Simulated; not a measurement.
## NbFeO4 with different potentials

System: NbFeO4 (parent space group No. 12, strained and rattled), 12 atoms in the cell.

```xyz
12
Lattice="0.0339 -3.7773 -0.0020 -6.2147 1.9440 -0.0259 1.9730 -0.0212 -6.3623" Properties=species:S:1:pos:R:3 pbc="T T T"
Fe   -2.9016    0.4565   -6.0083
Fe   -2.2710   -1.4631   -3.2925
Nb   -4.9374    0.4287   -3.1399
Nb   -0.3707   -1.5011   -6.1304
O    -2.7848    0.4249   -3.7899
O    -2.4203   -1.5263   -5.7031
O    -0.9208    0.3637   -5.9340
O    -4.4222   -1.5025   -3.4760
O     1.4283   -1.5573   -5.3959
O    -0.5205   -1.5444   -3.7345
O    -5.1514    0.4302   -1.4195
O    -2.2046   -1.4509   -1.5962
```

All runs use PBE; k-mesh 3×2×2 Γ-centred; Fermi–Dirac smearing of 0.15 eV; starting moments Fe1 4, Fe2 -4 μB. The program's pressures include its basis correction.

```json
{"run": "norm-conserving, 1240 eV", "pressure (GPa)": "10.09", "Fz on Nb3 (eV/Å)": "-4.907", "net moment (μB)": "-0.20"}
{"run": "built-in PAW soft set 1, 420 eV", "pressure (GPa)": "10.23", "Fz on Nb3 (eV/Å)": "-4.891", "net moment (μB)": "-0.20"}
{"run": "unnamed code hand-made PAW, 930 eV", "pressure (GPa)": "10.15", "Fz on Nb3 (eV/Å)": "-4.888", "net moment (μB)": "-0.20"}
{"run": "built-in PAW hard set, 700 eV", "pressure (GPa)": "10.13", "Fz on Nb3 (eV/Å)": "-4.887", "net moment (μB)": "-0.20"}
```

(1) What does the all-electron calculation give for these quantities?

Answers

(1) All-electron LAPW: pressure 10.16 GPa, Fz on Nb3 -4.887 eV/Å, net moment -0.20 μB. All forces:

```csv
atom,Fx (eV/Å),Fy (eV/Å),Fz (eV/Å),moment (μB)
Fe1,-0.802,-0.678,2.936,3.50
Fe2,-1.723,0.078,-3.909,-3.55
Nb3,1.380,-0.392,-4.887,-0.01
Nb4,0.819,-0.193,1.499,-0.01
O5,-0.306,-0.317,0.674,-0.16
O6,-0.003,0.742,-0.303,0.15
O7,1.475,0.254,-0.350,0.05
O8,-0.560,0.554,1.026,-0.04
O9,-1.491,0.082,-1.391,0.07
O10,1.523,0.052,-0.534,-0.10
O11,-0.563,-0.146,1.429,0.08
O12,0.252,-0.035,3.810,-0.12
```
Site moments are counted near each atom and needn't add up to the net moment.

The k-mesh is coarse, so these values belong to this mesh and can lie far from the converged ones. One magnetic order was tried; another may lie lower.
